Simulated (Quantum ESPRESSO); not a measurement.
MoW in Quantum ESPRESSO: the effect of strain

The system is MoW.

```
W Mo
1.0
     1.57928   -2.23430    0.00000
     1.57928    2.23430    0.00000
     0.00000    0.00000    4.30713
W Mo
1 1
Direct
  0.50000 0.50000 0.50000
  0.00000 0.00000 0.00000
```

The cell comes from a database or a generator and needn't be the stable form of this composition.

Alike in all runs:

| Property | Result |
| --- | --- |
| Program | Quantum ESPRESSO 7.5 |
| Task | relaxation of the atoms |
| Functional | PBEsol |
| Potentials or basis | GBRV 1.5 PBEsol |
| Cutoff | 762 eV |
| Density cutoff | 6095 eV |
| k mesh | 7 × 7 × 4 |
| Occupations | fermi-dirac, width 0.05 eV |
| Spin | no spin polarisation |
| Kind of strain | uniaxial_z |
| Mixing beta | 0.5 |
| Most SCF iterations | 120 |
| SCF threshold | 4e-10 Ry |
| Most ionic steps | 40 |
| Forc conv thr | 0.0004 Ry/bohr |
| Etot conv thr | 1e-05 Ry |

Each run relaxes the cell or the atoms first.

```tsv
strain	pressure (GPa)
-0.04	6.7
-0.02	-0.2
-0.01	-3.3
0	-6.2
0.01	?
0.02	-11.4
0.04	-16.0
```

Question: What does the run with strain 0.01 give?

Answer: Pressure -8.9 GPa.

Worked out: A parabola through the other rows of the pressure, of slope -264 GPa per unit of strain there, gives -8.9 GPa, against the run's -8.9.

Caveats: some runs use coarse meshes; the relaxation stopped at its first step, so nothing moved.

Cost: 7 timed runs behind this (PBEsol relaxation; inputs of 2 atoms) needed 16 to 18 s of wall time each (median 17 s), on 2 MPI ranks of Arm Neoverse V1. Launch command: `OMP_NUM_THREADS=1 mpirun -n 2 pw.x -nk 2 -in pw.in > pw.out`. The hosts were shared with other jobs.
